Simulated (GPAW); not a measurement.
Input of a GPAW 26.7.0 run:

Contents of run.py:

```python
from ase import Atoms
from ase.eos import EquationOfState
from ase.io import Trajectory
from ase.units import GPa
from gpaw import GPAW, PW

atoms = Atoms(['Ag'],
              cell=[[-1.655654, 1.655654, 1.655654],
                    [1.655654, -1.655654, 1.655654],
                    [1.655654, 1.655654, -1.655654]],
              scaled_positions=[[0.0, 0.0, 0.0]],
              pbc=True)

traj = Trajectory('eos.traj', 'w')
volumes, energies = [], []
for x in [0.94, 0.96, 0.98, 1.0, 1.02, 1.04, 1.06]:
    a = atoms.copy()
    a.set_cell(atoms.cell * x**(1 / 3), scale_atoms=True)
    calc = GPAW(mode=PW(600),
                xc='LDA',
                kpts={'size': (11, 11, 11), 'gamma': True},
                occupations={'name': 'fermi-dirac', 'width': 0.05},
                nbands=18,
                convergence={'density': 1e-05, 'energy': 1e-05},
                maxiter=150,
                txt=f'eos-{x:.2f}.txt')
    a.calc = calc
    energies.append(a.get_potential_energy(force_consistent=True))
    volumes.append(a.get_volume())
    p = -a.get_stress()[:3].mean() / GPa
    calc.write(f'eos-{x:.2f}.gpw')
    traj.write(a)
    print(f'{x:.2f} {volumes[-1]:10.4f} A^3 {energies[-1]:14.6f} eV {p:9.3f} GPa', flush=True)

v0, e0, B = EquationOfState(volumes, energies, eos='birchmurnaghan').fit()
print(f'V0 = {v0:.4f} A^3, E0 = {e0:.6f} eV, B0 = {B / GPa:.2f} GPa')
```

Potentials or basis: the program's PAW data sets (release 1.2.1) made for this functional, pw.

Launch:

```console
$ OMP_NUM_THREADS=1 python run.py
```

Problem. What does it give for the equilibrium volume?

Solution. 16.14 Å³/atom (rough: see the caveat).

Problem. Estimate the bulk modulus.

Solution. 135 GPa (rough).

Energy against volume, from the lowest point:
| volume (Å³/atom) | energy (meV/atom) |
| --- | --- |
| 17.065 | 0.00 |
| 17.428 | 16.85 |
| 17.791 | 37.74 |
| 18.154 | 62.11 |
| 18.517 | 89.44 |
| 18.880 | 119.29 |
| 19.243 | 151.27 |

Caveat: the minimum lies near or beyond the end of the volumes run.

The LDA equation of state behind this took 66 s of wall time on one thread of Arm Neoverse V2. The host was shared, so the time is rough.
